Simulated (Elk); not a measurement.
P: near-edge spectrum at the P L2,3 edge

```
CELL_PARAMETERS angstrom
1.72573 0.99635 3.12968
-1.72573 0.99635 3.12968
0.00000 -1.99270 3.12968
ATOMIC_POSITIONS crystal
P 0.22708 0.22708 0.22708
P 0.77292 0.77292 0.77292
```

Atom numbers follow the list: P1, P2.

Conventional cell: a = 3.451 Å, b = 3.451 Å, c = 9.389 Å, α = 90.00°, β = 90.00°, γ = 120.00°. Around P (atom 1) lie 3 P at 2.29 Å.

The cell is the one relaxed in the Materials Project (mp-130), not relaxed further here; entries there can be hypothetical.

All numbers below come from DFT, PBE, all-electron APW+lo, Dirac cores, scalar-relativistic bands with second-variational spin-orbit coupling (Elk 11.2.3 with local patches).

Numerical set-up: a Γ-centred 12×12×12 k mesh, Fermi–Dirac smearing of 0.272 eV, R·Kmax = 8 on the mean sphere radius, lmax = 10, no spin polarisation; Elk's stock basis has no local orbital for empty d or f shells, so empty levels can lie too high; no run of a second program bears this one out, and levels, gaps and moments can depend on Elk's basis and start; second-variational spin–orbit splittings of p shells run somewhat low.

The P 2p shell is put among the bands by a local orbital, and Im ε is summed over dipole transitions between independent particles: no core hole and no many-body shifts, Lorentzian width 0.27 eV, then smoothed by a Gaussian of σ = 0.45 eV. The mean is that of the xx, yy and zz components. Energies count from the threshold (the core level to the lowest empty state), 120 eV on the Kohn–Sham scale; measured edges lie higher. Transitions from the deeper spin–orbit partner start 0.9 eV higher, and overlap the range shown. Heights depend on the basis, and the smearing of the occupations adds weight just under the threshold. Peak positions grow less certain, by 1 to 2 eV, past some 12 eV over an onset, and fine ripples come from the finite k mesh.

Intensity scaled to 100 at the maximum of the mean:

```
E − threshold (eV)  mean  E ∥ x  E ∥ y  E ∥ z
              -1.5     5      5      5      5
              -1.0     7      7      7      7
              -0.5    11     11     11     12
              -0.1    21     20     20     21
               0.4    37     37     37     37
               0.9    58     58     58     58
               1.3    74     73     73     75
               1.8    82     80     80     85
               2.3    82     79     79     87
               2.8    76     74     74     82
               3.2    71     69     69     75
               3.7    66     65     65     68
               4.2    62     61     61     63
               4.6    59     59     59     61
               5.1    59     58     58     61
               5.6    60     59     59     63
               6.0    62     60     60     66
               6.5    66     63     63     70
               7.0    67     65     65     73
               7.4    66     64     64     72
               7.9    64     62     62     69
               8.4    64     63     63     67
               8.8    67     66     66     69
               9.3    71     71     71     72
               9.8    75     75     75     77
              10.3    79     79     79     80
              10.7    83     83     83     84
              11.2    85     85     85     86
              11.7    85     84     84     87
              12.1    86     85     85     88
              12.6    89     88     88     91
              13.1    94     93     93     95
              13.5    98     98     98     98
              14.0   100    101    101     97
              14.5   100    103    103     94
              14.9    99    103    103     90
              15.4    97    102    102     87
              15.9    96    101    101     86
              16.4    94     99     99     85
              16.8    92     95     95     86
              17.3    90     91     91     88
              17.8    89     88     88     91
```

**Question.** List the distinct peaks of the mean spectrum (prominence of 5 units or more within this range), on the full energy grid.

**Answer.** 2.0 eV (83), 14.5 eV (100).

The Elk run behind this (2 atoms in its input) took 8.1 min of wall time on one thread (processor not recorded).
